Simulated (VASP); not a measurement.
SnS in VASP: convergence with ENAUG

Input of the first run (ENAUG 300); the others differ in this setting and in those tied to it:

The input INCAR:

```
PREC = Medium ; ENCUT = 520
EDIFF = 1E-6 ; ISMEAR = 0
SIGMA = 0.02 ; LREAL = False
LASPH = True ; NELM = 100
ALGO = Normal ; ISIF = 2
LWAVE = False ; LCHARG = False
METAGGA = R2SCAN ; LMIXTAU = True
ENAUG = 300
```

The input KPOINTS:

```
Automatic mesh
0
Gamma
  6 6 6
```

Contents of POSCAR:

```
SnS
1.0
    0.0000000000      2.9000000000      2.9000000000
    2.9000000000      0.0000000000      2.9000000000
    2.9000000000      2.9000000000      0.0000000000
Sn S
1 1
Direct
    0.5028020000      0.4982140000      0.5026720000
   -0.0044790000      0.0005100000     -0.0026590000
```

Potentials or basis: VASP PAW PBE potentials, release 64 (Sn_d, S).

The run is started by

```sh
$ cat potpaw_PBE.64/Sn_d/POTCAR potpaw_PBE.64/S/POTCAR > POTCAR
$ mpirun -np 1 vasp_std > vasp.out
```

The cell isn't the ideal one: atoms moved at random, drawn with an rms of 0.02 Å.

Hardware: 1 thread of Intel(R) Xeon(R) Platinum 8259CL CPU @ 2.50GHz (Skylake/Cascade Lake), on a shared host.

Question: The values tried are 300, 400, 500, 700, 900, 1200, 1600, loosest first. From which on does the energy stay within 1 meV/atom of the tightest run that finished?

Answer: From 500 on.

| ENAUG | energy less the tightest run, at zero smearing (meV/atom) | pressure (GPa) | largest force (eV/Å) | SCF cycles | CPU time (s) | peak memory (GiB) |
| --- | --- | --- | --- | --- | --- | --- |
| 300 | -1.62 | -0.13 | 0.037 | 17 | 130 | 0.18 |
| 400 | -1.48 | -0.18 | 0.013 | 17 | 130 | 0.18 |
| 500 | -0.21 | -0.06 | 0.020 | 17 | 130 | 0.18 |
| 700 | 0.01 | -0.09 | 0.013 | 17 | 160 | 0.19 |
| 900 | 0.14 | -0.11 | 0.015 | 17 | 150 | 0.19 |
| 1200 | 0.09 | -0.12 | 0.017 | 17 | 120 | 0.2 |
| 1600 | 0.00 | -0.11 | 0.016 | 17 | 120 | 0.21 |

Against the tightest run, the pressure stays within 0.1 GPa from 300 on; the largest force stays within 0.005 eV/Å from 400 on. The tightest run that finished is the yardstick and may itself not be fully converged.

Caveat, for the tightest run too: the PAW data sets were made with another functional, which shifts forces and pressure a little.
